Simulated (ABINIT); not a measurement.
A run of ABINIT 10.8.3 (patched build) is set up as follows.

run.abi

```
pp_dirpath "./"
pseudos "Hg.GGA_PBE-JTH.xml, S.GGA_PBE-JTH.xml"

acell 3*1.0 Angstrom
rprim
     0.0000000000     2.9258500000     2.9258500000
     2.9258500000     0.0000000000     2.9258500000
     2.9258500000     2.9258500000     0.0000000000
ntypat 2
znucl 80 16
natom 2
typat 1 2
xred
     0.0000000000     0.0000000000     0.0000000000
     0.7500000000     0.7500000000     0.7500000000

ecut 20.0
pawecutdg 40.0

kptopt 1
ngkpt 8 8 8
nshiftk 1
shiftk 0.0 0.0 0.0

ixc 11

nband 13
occopt 3
tsmear 0.05 eV

nstep 100
tolvrs 1.0e-9

iomode 3
prtwf 0
prteig 0
prtebands 0
enunit 1
prtden 1
prtvha 1
prtvclmb 1
prtpot 1
```

Potentials or basis: JTH PAW PBE v2.0.

The run is started by

```bash
$ abinit run.abi > log 2>&1
```

(1) Predict the band gap on the k mesh.

(2) What does it give for the pressure?

Answers

(1) none (metal or under the smearing width).

(2) 4.3 GPa.

Timing: the PBE single point behind this (2 atoms in its input) took 37 s of wall time on one thread of Intel Xeon at 2.7 GHz. The host was shared with other jobs, which can slow a run.
